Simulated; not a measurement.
# Structures of Li$_{3}$Ga$_{2}$: which is lowest?

Plane-wave DFT with scalar-relativistic PAW potentials, cutoff 420 eV, Γ-centred meshes chosen by cell and gap, Gaussian smearing with energies taken to zero width. Every cell was relaxed (cell and atoms) in a run of its own, within the symmetry of its start. Functional: PBE.

Relaxed structures (starts from databases or built by putting these elements on another compound's sites):
A. R-3m, 5 atoms in the computed cell, a = 4.372 Å, c = 13.815 Å; sites (symmetry × multiplicity) Li -3m × 3 + 3m × 6, Ga 3m × 6; start: database
B. P-3m1, 5 atoms in the computed cell, a = 4.341 Å, c = 5.500 Å; sites (symmetry × multiplicity) Li -3m. × 1 + 3m. × 2, Ga 3m. × 2; start: built

Question: Rank them by energy. Could pressure change the order?

Answer:
| structure | group | E − E(lowest) (meV/atom) | V (Å³/atom) | gap on mesh (eV) |
| --- | --- | --- | --- | --- |
| A | R-3m | 0.0 | 15.25 | 0.00 |
| B | P-3m1 | 95 | 17.95 | 0.00 |

A is lowest, 95 meV/atom under B. The lowest is also the densest of these, so pressure wouldn't bring one of the others in at first order. Other structures may lie lower than all of these, and vibrations aren't counted.

Time and hardware: of two timed runs behind this (PBE cell relaxation; inputs of 5 atoms), the shorter needed 69 s of wall time and the longer 95 s, on one thread of Arm Neoverse V2. Launch command: `dft run input.yaml --threads 1 --pin off --max-ram 2560MiB --backend cpu --events-out ev --progress --plain --runs-dir out`. The hosts were shared with other jobs. The program was a development build.
